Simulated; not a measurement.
**How the vibrations of Ag change with volume**

Method: DFT PBE, scalar-relativistic, plane waves, PAW. Settings: 420 eV plane-wave cutoff, Γ-centred 18×18×10 mesh, Fermi-Dirac smearing of 0.15 eV. No spin polarisation. Phonons by linear response, acoustic sum rule imposed.

Relaxed structure:
```
Ag
1.0
     2.93066    0.00000    0.00000
    -1.46533    2.53803    0.00000
     0.00000    0.00000    4.80934
Ag
2
Cartesian
  0.0000 1.6920 1.2023
  1.4653 0.8460 3.6070
```

In a metal, frequencies depend on the k mesh and the smearing, soft modes most.

Cells at 0.98 and 1.02 times the equilibrium volume were relaxed in shape and atoms as far as symmetry leaves them free; γ = −d ln ν / d ln V, modes matched by rank.

Task: Give the optical frequencies at Γ (cm⁻¹) at the three volumes and the mode Grüneisen parameters.

Result:
| 0.98 V | V | 1.02 V | γ | degeneracy |
| --- | --- | --- | --- | --- |
| 67 | 64 | 62 | 2.12 | 2 |
| 165 | 156 | 147 | 2.80 | 1 |

Task: What pressures hold the two strained cells, and what bulk modulus follows?

Result: 1.94 GPa at 0.98 V and -1.69 GPa at 1.02 V, so B = −dP/d ln V ≈ 91 GPa.

This form isn't the element's structure at ambient conditions.

Cost: 6 runs of about 3.2 core-minutes in all, on Intel Xeon 6975P-C (Granite Rapids) (shared hosts).